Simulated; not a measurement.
## EuTe under compression and expansion

```
Eu Te
1.0
     0.00000    3.29200    3.29200
     3.29200    0.00000    3.29200
     3.29200    3.29200    0.00000
Eu Te
1 1
Direct
  0.00000 0.00000 0.00000
  0.50000 0.50000 0.50000
```

Conventional cell: a = 6.584 Å, b = 6.584 Å, c = 6.584 Å, α = 90.00°, β = 90.00°, γ = 90.00°. Eu (atom 1) is surrounded by 6 Te at 3.29 Å. Te (atom 2) is surrounded by 6 Eu at 3.29 Å.

The cell is COD entry 9008635, as deposited and not checked against the literature; nothing was relaxed.

Semilocal functionals without a Hubbard term describe localised f shells poorly; where the shell is localised, the real material differs.

The magnetic state is the one reached from the start moments; no search over orders was made, so it needn't be the ground state.

Spin–orbit coupling is left out, though it moves levels of the heavy atoms by tenths of an eV or more.

Levels of theory: DFT, PBE, all-electron LAPW, scalar-relativistic; DFT, PBE, PAW with the program's default frozen-core files, scalar-relativistic.

For LAPW: a Γ-centred 11×11×11 k mesh, Fermi–Dirac smearing of 0.05 eV, basis error target 0.5 meV/atom, spin-polarised from start moments Eu1 7 μB. PAW takes a cutoff of 420 eV at this cell. The runs share mesh, smearing and spin set-up. Plane-wave (PAW) pressures include the program's estimate of the Pulay term.

The cell above is scaled evenly, with fractional coordinates and shape held.

```tsv
V/V(cell)	V (Å³/atom)	P, LAPW (GPa)	P, PAW (GPa)	moment, LAPW (μB)
0.9405	33.554	?	?	?
0.9800	34.963	0.02	-0.05	6.99
1.0000	35.676	-0.62	-0.69	7.00
1.0200	36.390	-1.19	-1.26	7.00
1.0600	37.817	-2.18	-2.24	7.00
```

Task: Fill in the row V/V(cell) = 0.9405.

Result: P, LAPW (GPa) = 1.51, P, PAW (GPa) = 1.44, moment, LAPW (μB) = 6.99.

Task: What do Birch–Murnaghan fits to the pressures give?

Result: LAPW: V0 = 34.99 Å³/atom, B0 = 33 GPa, B0′ = 4.3; PAW: V0 = 34.91 Å³/atom, B0 = 33 GPa, B0′ = 4.3.

PAW's V0 lies -0.21 % from the all-electron value and its B0 0.5 %. Symmetry fixes shape and coordinates here, so this is the relaxed modulus.

Timing: 10 timed runs behind this (inputs of 2 atoms) took 21 to 84 s of wall time each (median 48 s), on one thread (processor not recorded). Launch command: `dft run input.yaml --threads 1 --pin off --max-ram 3072MiB --backend cpu --events-out ev --progress --plain --runs-dir out`. The program was a development build.
